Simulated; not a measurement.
NbPd$_{3}$: do energies and stresses tell the same story?

These are results of DFT PBEsol, scalar-relativistic, plane waves, PAW, not measurements.

Settings: cutoff 420 eV, Γ-centred mesh 16×16×16 on the computed 4-atom cell, Gaussian smearing of 0.10 eV; no spin polarisation.

Relaxed cell: I4/mmm, a = 3.877 Å, b = 3.877 Å, c = 7.966 Å, α = 90.00°, β = 90.00°, γ = 90.00°, 4 atoms in the primitive cell. Whether it is the stable form of this composition wasn't checked.

Energies at zero smearing and pressures from the stress tensor, at volumes with shape and atoms relaxed:
| V (Å³/atom) | E − E(first) (meV/atom) | P (GPa) |
| --- | --- | --- |
| 13.174 | 0.00 | 39.82 |
| 13.623 | -93.16 | 27.06 |
| 14.073 | -153.57 | 16.38 |
| 14.522 | -186.56 | 7.45 |
| 14.971 | -196.64 | -0.02 |
| 15.420 | -187.53 | -6.26 |
| 15.869 | -162.42 | -11.47 |
| 16.468 | -108.57 | -17.08 |

Problem. Check P = −dE/dV between neighbouring volumes, and get the bulk modulus from the pressures alone.

Solution. With 1 eV/Å³ = 160.2 GPa:
| middle V (Å³/atom) | −ΔE/ΔV (GPa) | mean P (GPa) |
| --- | --- | --- |
| 13.399 | 33.233 | 33.437 |
| 13.848 | 21.549 | 21.722 |
| 14.297 | 11.772 | 11.919 |
| 14.746 | 3.593 | 3.718 |
| 15.195 | -3.247 | -3.139 |
| 15.644 | -8.959 | -8.866 |
| 16.168 | -14.407 | -14.277 |

The two differ by 0.20 GPa at most. The mean of two end pressures misses the average over a step by about ΔV² P″/12, up to 0.19 GPa here; with that taken off 0.02 GPa remains. Around V = 14.971 Å³/atom, the two neighbours give B = −V ΔP/ΔV = 14.971 × 13.71 / 0.898 = 228.6 GPa, against B0 = 227.2 GPa from the Birch–Murnaghan fit of the energies.

Wall time of the runs with 4 atoms in the input, where recorded: PBEsol fixed-volume relaxation (7 runs), 1.7 to 2.2 min each on one thread of Arm Neoverse V1; PBEsol cell relaxation, 2.4 min on one thread of Arm Neoverse V2; PBEsol single point, 3.4 min on one thread of Arm Neoverse V1. The times give a sense of scale, and aren't a controlled comparison. The hosts were shared, so the times are rough. The program was a development build.
